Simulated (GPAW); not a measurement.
Crystal: CrB2.

```
Cr B
1.0
     2.97000    0.00000    0.00000
    -1.48500    2.57210    0.00000
     0.00000    0.00000    3.07000
Cr B
1 2
Direct
  0.00000 0.00000 0.00000
  0.66667 0.33333 0.50000
  0.33333 0.66667 0.50000
```

Program: GPAW 26.7.0. Alike in all runs: task band structure; potentials or basis PAW data sets generated in the run's folder for this functional, pw; spin collinear, ferromagnetic start; cell as given; k mesh 8 × 8 × 6; cutoff (eV) 800; smearing fermi-dirac 0.05 eV.

Problem. Order these runs on this cell by their pressure, lowest first.
A. level PBEsol+U; U Cr d U = 4 eV
B. level PBEsol+U; U Cr d U = 6 eV
C. level PBEsol+U; U Cr d U = 1 eV
D. level PBEsol+U; U Cr d U = 3 eV
E. level PBEsol

Solution. E (-10.1 GPa), C (-0.8 GPa), D (11.0 GPa), A (17.5 GPa), B (28.0 GPa).

Caveats: a cell with one magnetic atom can't hold antiferromagnetic order, which such compounds often take; the U is typed as a test and isn't derived for this compound (some runs); the pressure on the cell as given is tens of GPa (some runs).

Wall-clock times with 3 atoms in the input: PBEsol+U band structure (4 runs), 63 to 69 s each; PBEsol band structure, 70 s. They ran on one thread of Arm Neoverse V1. This isn't a like-for-like benchmark. The hosts were shared, so the times are rough.
